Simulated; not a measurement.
**Structure relaxation of Al12W**

All numbers below come from DFT PBE, scalar-relativistic, plane waves, PAW. Cutoff 420 eV, Γ-centred k mesh, Gaussian smearing, no spin polarisation in the final step.

The start is a database structure of Al12W, space group Im-3 (No. 204).

```
Al W
1.0
    -3.76547    3.76547    3.76547
     3.76547   -3.76547    3.76547
     3.76547    3.76547   -3.76547
Al W
12 1
Direct
  0.30761 0.18690 0.49451
  0.81310 0.12071 0.30761
  0.87929 0.69239 0.18690
  0.81310 0.50549 0.69239
  0.12071 0.30761 0.81310
  0.18690 0.87929 0.69239
  0.50549 0.69239 0.81310
  0.49451 0.30761 0.18690
  0.18690 0.49451 0.30761
  0.30761 0.81310 0.12071
  0.69239 0.18690 0.87929
  0.69239 0.81310 0.50549
  0.00000 0.00000 0.00000
```

Steps on the 8×8×8 mesh (13 atoms). 4 of 5 steps are shown, and the free energy counts from the last. Trial steps that were taken back and renewals of the plane-wave basis can be among the rows.

```csv
step,ΔF (meV/atom),V (Å³/atom),P (GPa),largest force component (eV/Å)
1,3.2,16.43,2.51,0.095
2,1.0,17.00,-1.12,0.040
3,0.2,16.82,-0.05,0.005
5,0.0,16.81,0.00,0.001
```

A final relaxation ran on a 8×8×8 mesh. The relaxed crystal, Im-3 (No. 204):

```
Al W
1.0
    -3.79448    3.79448    3.79448
     3.79448   -3.79448    3.79448
     3.79448    3.79448   -3.79448
Al W
12 1
Direct
  0.30851 0.18644 0.49495
  0.81356 0.12207 0.30851
  0.87793 0.69149 0.18644
  0.81356 0.50505 0.69149
  0.12207 0.30851 0.81356
  0.18644 0.87793 0.69149
  0.50505 0.69149 0.81356
  0.49495 0.30851 0.18644
  0.18644 0.49495 0.30851
  0.30851 0.81356 0.12207
  0.69149 0.18644 0.87793
  0.69149 0.81356 0.50505
  0.00000 0.00000 0.00000
```

* Volume per atom: 16.81 Å³
* Density: 3.86 g/cm³
* Energy over the elements: -0.07 eV/atom
* Gap on the 8×8×8 mesh: 0 eV (a metal)

Energies over the elements count from the elements' standard structures at the same level, with no empirical corrections.

The final run used a 8×8×8 mesh on its 13-atom cell and 0.10 eV smearing. For metals, differences of a few meV/atom aren't resolved. Spin–orbit coupling is left out.

A structure relaxed within its symmetry needn't be a true minimum.

Cost: 2 runs of about 1.7 core-minutes in all, on Arm Neoverse V1 (shared hosts).